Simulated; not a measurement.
## KTlCl₂: do the settings matter for the field gradients?

This input was run with an electronic-structure code:

```yaml
crystal:
  lattice:
    - [0.0, 6.3678643618, 6.3678643618]
    - [6.3678643618, 0.0, 6.3678643618]
    - [6.3678643618, 6.3678643618, 0.0]
  atoms:
    - { symbol: K, position: [0.125, 0.625, 0.625] }
    - { symbol: K, position: [0.625, 0.125, 0.625] }
    - { symbol: K, position: [0.625, 0.625, 0.125] }
    - { symbol: K, position: [0.625, 0.625, 0.625] }
    - { symbol: Tl, position: [0.625, 0.125, 0.125] }
    - { symbol: Tl, position: [0.125, 0.625, 0.125] }
    - { symbol: Tl, position: [0.125, 0.125, 0.625] }
    - { symbol: Tl, position: [0.125, 0.125, 0.125] }
    - { symbol: Cl, position: [0.37798959, 0.37798959, 0.37798959] }
    - { symbol: Cl, position: [0.37798959, 0.37798959, 0.86603123] }
    - { symbol: Cl, position: [0.38396877, 0.87201041, 0.87201041] }
    - { symbol: Cl, position: [0.87201041, 0.87201041, 0.87201041] }
    - { symbol: Cl, position: [0.87201041, 0.38396877, 0.87201041] }
    - { symbol: Cl, position: [0.87201041, 0.87201041, 0.38396877] }
    - { symbol: Cl, position: [0.86603123, 0.37798959, 0.37798959] }
    - { symbol: Cl, position: [0.37798959, 0.86603123, 0.37798959] }
kpoints:
  mp_grid: { grid: [4, 4, 4] }
scf:
  occupations: { method: fermi_dirac, width: 0.02 }
  lower_state_search: light
  eigensolver: { kind: davidson }
  mixing: { algorithm: broyden, beta: 0.7, ndim: 16 }
hamiltonian:
  xc: pbe
  pseudopotentials: { kind: paw, frozen_core: stored }
output:
  forces: true
  stress: true
  populations: true
  efg: { quadrupole_moments_barn: { K: 0.0603, Cl: -0.08112 } }
```

```sh
dft run input.yaml --threads 1 --pin off --max-ram 3072MiB --backend cpu --events-out ev --progress --plain --runs-dir out
```

It converged. Of its output the block on the nuclei alone is shown, without the SCF iterations, energies, forces and stress (one atom of each set):

```
--- PAW observables at the nuclei: V_zz in 10²¹ V/m², potentials from the cell's mean, atoms counted from 1 ---
  atom   1  K  V_zz =    -0.136205   η = 0.0000   by run symmetry: allowed   C_q = -0.1986 MHz
            electrostatic potential = -2064.241301 V   contact ρ = none
  atom   5  Tl V_zz =    +0.751936   η = 0.0000   by run symmetry: allowed
            electrostatic potential = -17126.421449 V   contact ρ = none
  atom   9  Cl V_zz =    +0.214280   η = 0.0000   by run symmetry: allowed   C_q = -0.4203 MHz
            electrostatic potential = -1774.505802 V   contact ρ = none
```

(1) Can these gradients be trusted, and how do they compare with a run on standard settings?

Answers

(1) They agree with the standard run. Against the standard input the change is `scf.lower_state_search`: not typed → light; `scf.eigensolver.kind`: not typed → davidson; `scf.mixing.algorithm`: not typed → broyden; `scf.mixing.beta`: not typed → 0.7; `scf.mixing.ndim`: not typed → 16. A site carries the number of its first atom; V_zz in 10²¹ V/m².

```
site  V_zz standard  η standard  V_zz here  η here
   K          -0.14        0.00      -0.14    0.00
  Tl           0.75        0.00       0.75    0.00
  Cl           0.21        0.00       0.21    0.00
```

All printed values agree. Mixing, solver and start steer the path to self-consistency, not the state that is reached here. SCF iterations: 6 and 6.

On the reference run: Spin–orbit coupling is left out, which by the program's warning shifts gradients at and beside heavy atoms such as Tl by some per cent, and by up to a factor of two.

Timing: of two timed runs behind this (inputs of 16 atoms), the shorter needed 24 s of wall time and the longer 34 s, on one thread of Intel Xeon Platinum 8488C (Sapphire Rapids). The hosts were shared, and the program was a development build.
